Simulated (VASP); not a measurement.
A run of VASP 6.6.1:

The input INCAR:

```
PREC = Accurate
ENCUT = 520
EDIFF = 1E-6
ISMEAR = 0
SIGMA = 0.1
LREAL = F
LASPH = T
NELM = 100
ALGO = Normal
ISIF = 2
LWAVE = F
LCHARG = T
GGA = PS
LELF = T
LVHAR = T
NBANDS = 25
```

Contents of KPOINTS:

```
regular mesh
0
Gamma
  10 10 10
```

POSCAR

```
Hf3Si
1.0
    0.0000000000      3.6769333381      3.6769333381
    3.6769333381      0.0000000000      3.6769333381
    3.6769333381      3.6769333381      0.0000000000
Si Hf
1 3
Direct
    0.0000000000      0.0000000000      0.0000000000
    0.2500000000      0.2500000000      0.2500000000
    0.7500000000      0.7500000000      0.7500000000
    0.5000000000      0.5000000000      0.5000000000
```

Potentials or basis: VASP PAW PBE potentials, release 64 (Si, Hf_pv).

Launch:

```bash
$ cat potpaw_PBE.64/Si/POTCAR potpaw_PBE.64/Hf_pv/POTCAR > POTCAR
$ mpirun -np 1 vasp_std > vasp.out
```

Hardware: 1 thread of Intel(R) Xeon(R) Platinum 8488C (Sapphire Rapids), on a shared host.

Problem. Estimate the wall time of this run.

Solution. It took 88 s on 1 thread of Intel(R) Xeon(R) Platinum 8488C (Sapphire Rapids) (shared host), peak memory 0.28 GiB. Counts: scf iterations 13, k points 47.
